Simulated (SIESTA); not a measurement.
The system is CSO.

```
S O C
1.0
     2.60072   -3.62786    0.00000
     2.60072    3.62786    0.00000
    -0.93099    0.00000    4.14162
S O C
1 1 1
Direct
  0.31168 0.31168 0.99850
  0.78374 0.78374 0.43643
  0.58039 0.58039 0.24835
```

The cell comes from a database or a generator and needn't be the stable form of this composition.

Base run:

```yaml
Program: SIESTA 5.4.2
Functional: PBEsol
Potentials_or_basis: PseudoDojo 0.4 standard (PBEsol files)
Basis: DZP (energy shift 0.003 Ry)
Grid_cutoff: 800 Ry
Energy_shift: 0.003 Ry
k_mesh: 7 × 7 × 7
Occupations: fermi-dirac, width 0.05 eV
Spin: no spin polarisation
```

Its results: band gap on the k mesh 4.96 eV, indirect (least direct gap 5.02 eV); pressure 2.0 GPa; largest force 1.555 eV/Å.

**Question.** The run is repeated on the same cell with these changes: functional from PBEsol to LDA; potentials or basis from PseudoDojo 0.4 standard (PBEsol files) to PseudoDojo 0.4 standard (LDA files). What comes out?

**Answer.** Band gap on the k mesh 4.87 eV, indirect (least direct gap 4.93 eV); pressure 0.4 GPa; largest force 1.283 eV/Å.

Caveats: the basis of atomic orbitals isn't converged, which shifts pressures, moduli and gaps; forces of over 1 eV/Å show positions far from the minimum, so gaps and moduli don't describe the material at rest.

Wall-clock times with 3 atoms in the input: LDA band structure, 20 s; PBEsol band structure, 23 s. They ran on one thread of Arm Neoverse V1. Launch command: `siesta CSO.fdf > CSO.out 2>&1`. Each time covers all that its run computed. The hosts were shared with other jobs.
